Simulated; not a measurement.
How much do the gradients of TaNO depend on the method?

Cell: an entry of the Crystallography Open Database (COD), its atoms then relaxed with PBE in this cell.

```cif
data_TaNO
_symmetry_space_group_name_H-M 'C2/m'
_symmetry_Int_Tables_number 12
_cell_length_a 12.9862
_cell_length_b 3.8909
_cell_length_c 6.7254
_cell_angle_alpha 90.000
_cell_angle_beta 107.413
_cell_angle_gamma 90.000
loop_
_atom_site_label
_atom_site_type_symbol
_atom_site_symmetry_multiplicity
_atom_site_Wyckoff_symbol
_atom_site_fract_x
_atom_site_fract_y
_atom_site_fract_z
Ta1 Ta 4 i 0.6028 0.0000 0.2076
Ta3 Ta 4 i 0.3103 0.0000 0.1948
N5 N 4 i 0.7595 0.0000 0.1482
N7 N 4 i 0.4455 0.0000 0.1367
O9 O 4 i 0.1338 0.0000 0.2110
O11 O 4 i 0.3597 0.0000 0.4933
```

One atom of each set is listed; the run and its k-mesh use a cell of 12 atoms with edges of 6.78, 6.78, 6.73 Å.

First run. The numbers come from a DFT calculation (PBE, plane waves and PAW, scalar-relativistic, 420 eV cutoff, Γ-centred 8×8×5 k-points, Fermi–Dirac smearing 0.02 eV).

| site | V_zz (10²¹ V/m²) | η |
| --- | --- | --- |
| Ta1 | -5.77 | 0.34 |
| Ta3 | 13.72 | 0.16 |
| N5 | -0.54 | 0.34 |
| N7 | -1.91 | 0.80 |
| O9 | -2.76 | 0.84 |
| O11 | 1.24 | 0.57 |

Second run. The same atoms and settings, except that spin–orbit coupling is included (fully relativistic PAW files).

(1) What does the second run give?

Answers

(1) 

| site | V_zz | η | change of V_zz |
| --- | --- | --- | --- |
| Ta1 | -6.07 | 0.28 | -0.30 |
| Ta3 | 13.61 | 0.12 | -0.11 |
| N5 | -0.54 | 0.33 | 0.00 |
| N7 | -1.90 | 0.80 | +0.01 |
| O9 | -2.81 | 0.85 | -0.05 |
| O11 | 1.30 | 0.55 | +0.06 |

The largest change of V_zz is on Ta1, from -5.77 to -6.07. In per cent, |V_zz| changes by -1 to +5 on Ta, 0 on N, +2 to +5 on O (all sites that start above 0.5).

With these PAW files V_zz is typically within 2 to 3 % of all-electron values, but misses above 10 % occur on Ta.
For the first run: At this cell the principal stresses reach 5 GPa in size with PBE, which can matter for small gradients.

Timing: of two timed runs behind this (inputs of 12 atoms), the shorter needed 31 s of wall time and the longer 95 s, on 4 threads of Intel Xeon 6975P-C (Granite Rapids). Launch command: `dft run input.yaml --threads 4 --pin off --max-ram 8192MiB --backend cpu --events-out ev --progress --plain --runs-dir out`. The hosts were shared, so the times are rough. The program was a development build.
